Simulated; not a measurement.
## What a change of settings does to a run on TiSb

The cell comes from COD entry 1531830, which wasn't checked; take it as a given geometry. The listed cell was then made from it by scaling, straining or moving an atom.

First run: DFT, PBE, PAW with the program's default frozen-core files, scalar-relativistic.

Command: `dft run input.yaml --threads 1 --pin off --max-ram 4096MiB --backend cpu --events-out ev --progress --plain --runs-dir out` The run took 94 s on 1 thread of Intel(R) Xeon(R) Processor @ 2.70GHz, on a shared host, peak memory 1.2 GiB.

```yaml
crystal:
  lattice:
    - [4.1032991169, -0.0615494868, -0.0615494868]
    - [-2.1049529776, 3.584336018, -0.0225286757]
    - [-0.094254, -0.094254, 6.2836]
  atoms:
    - { symbol: Ti, position: [0.0, 0.0, 0.0] }
    - { symbol: Ti, position: [0.0, 0.0, 0.5] }
    - { symbol: Sb, position: [0.3333333333, 0.6666666667, 0.25] }
    - { symbol: Sb, position: [0.6666666667, 0.3333333333, 0.75] }
kpoints:
  mp_grid: { grid: [12, 12, 7] }
scf:
  occupations: { method: fermi_dirac, width: 0.03 }
hamiltonian:
  xc: pbe
  pseudopotentials: { kind: paw }
output:
  forces: true
  stress: true
  eigenvalues: true
  efg: { contact_densities: true }
  write_density: true
  write_potential: true
  elf: true
  volumetric_format: npy
```

Result: converged; pressure -2.33 GPa; largest force 0.222 eV/Å; no gap on the k mesh; 6 SCF iterations.

Spin–orbit coupling is left out, though it moves levels of the heavy atoms by tenths of an eV or more.

A second input differs as follows:

```diff
@@ -10,7 +10,8 @@
     - { symbol: Sb, position: [0.6666666667, 0.3333333333, 0.75] }
 kpoints:
-  mp_grid: { grid: [12, 12, 7] }
+  mp_grid: { grid: [12, 11, 8] }
 scf:
   occupations: { method: fermi_dirac, width: 0.03 }
+  max_iter: 60
 hamiltonian:
   xc: pbe
@@ -21,7 +22,3 @@
   eigenvalues: true
   efg: { contact_densities: true }
-  write_density: true
-  write_potential: true
-  elf: true
-  volumetric_format: npy
```

Does the change harm the result?

Not here: the run converged; energy at zero smearing -0.2 meV/atom from the first run; pressure -2.34 GPa; largest force 0.222 eV/Å; no gap on the k mesh; 6 SCF iterations, so the odd setting did no harm in this case.
